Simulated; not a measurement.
Here is a calculation.

input.yaml

```yaml
crystal:
  lattice:
    - [-2.5495, 2.5495, 2.12]
    - [2.5495, -2.5495, 2.12]
    - [2.5495, 2.5495, -2.12]
  atoms:
    - { symbol: Fe, position: [0.667, 0.833, 0.5], spin: 2.89, spin_axis: [-2.452, -0.688, -1.367] }
    - { symbol: Fe, position: [0.833, 0.333, 0.166], spin: 2.57, spin_axis: [1.469, 1.539, -1.442] }
    - { symbol: Fe, position: [0.333, 0.167, 0.5], spin: 1.26, spin_axis: [-1.198, 0.376, -0.103] }
    - { symbol: Fe, position: [0.167, 0.667, 0.834], spin: 0.07, spin_axis: [0.036, 0.047, 0.037] }
    - { symbol: B, position: [0.25, 0.25, 0.0] }
    - { symbol: B, position: [0.75, 0.75, 0.0] }
hamiltonian:
  xc: pbesol
  pseudopotentials: { kind: paw }
magnetization:
  noncollinear: true
  spin_orbit: false
kpoints:
  mp_grid: { grid: [6, 6, 6] }
scf:
  occupations: { method: fermi_dirac, width: 0.05 }
output:
  forces: true
  stress: true
  eigenvalues: true
```

Potentials or basis: built-in PAW.

Command:

```console
$ dft run input.yaml --threads 2 --pin off --max-ram 5632MiB --backend cpu --events-out ev --progress --plain --runs-dir out
```

(1) What does it give for the absolute moment?

(2) Estimate the net moment.

(3) Predict the pressure.

(4) Estimate the largest force.

Results:

(1) 8.30 μB per cell.

(2) 7.48 μB per cell.

(3) -13.9 GPa.

(4) 0.007 eV/Å.

Caveat: the PAW data sets come from PBE, with cores solved anew for the run's functional, which leaves a small shift of forces and pressure; the starting moments weren't kept.

The PBEsol single point behind this (6 atoms in its input) took 1.8 min of wall time on 2 threads of Intel Xeon 6975P-C (Granite Rapids), with a peak memory of 1.2 GiB. The host was shared, and the program was a development build.
